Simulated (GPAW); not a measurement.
The system is In.

```
CELL_PARAMETERS angstrom
3.33548 0.00000 0.00000
-1.66774 2.88861 0.00000
0.00000 0.00000 5.50914
ATOMIC_POSITIONS crystal
In 0.66667 0.33333 0.75000
In 0.33333 0.66667 0.25000
```

This isn't the form of In at room conditions, which is tetragonal.

```yaml
Program: GPAW 26.7.0
Task: relaxation of cell and atoms
Functional: PBEsol
Dispersion: D4
Potentials_or_basis: PAW data sets generated in the run's folder for this functional
Cutoff: 600 eV
Basis: pw
k_mesh: 8 × 8 × 4
Occupations: fermi-dirac, width 0.05 eV
Spin: no spin polarisation
```

At the start: pressure -2.9 GPa; volume 26.54 Å³/atom.

Problem. How do energy, volume and symmetry change on relaxing?

Solution. Over 10 steps the energy falls by 34.7 meV/atom and the volume is 25.03 Å³/atom (-5.7 %); space group P6_3/mmc (No. 194, to 0.05 Å).

Step by step:
```
step  energy change (eV)  largest force (eV/Å)  pressure (GPa)  volume (Å³)
   1              0.0000                0.0000           -2.87        53.08
   2             -0.0095                0.0000           -2.53        52.54
   3             -0.0424                0.0000            1.05        48.45
   4             -0.0452                0.0000            0.23        49.20
   5             -0.0473                0.0000            0.06        49.35
   6             -0.0558                0.0000           -0.09        49.69
   7              0.0365                0.0001            1.54        50.10
   8             -0.0694                0.0001           -0.19        50.32
   9             -0.0694                0.0001            0.10        49.94
  10             -0.0695                0.0000            0.02        50.07
```

Final structure:
```
In
1.0
     3.17815    0.00000    0.00000
    -1.58908    2.75236    0.00000
     0.00000    0.00000    5.72395
In
2
Direct
  0.66667 0.33333 0.75000
  0.33333 0.66667 0.25000
```

Caveat: the real-space grid changes only in steps as the cell moves; pairwise dispersion overbinds metals, which lowers pressure and volume.

Timing: the PBEsol+D4 cell relaxation behind this (2 atoms in its input) needed 2.9 min on one thread of Arm Neoverse V2. The host was shared with other jobs, which can slow a run.
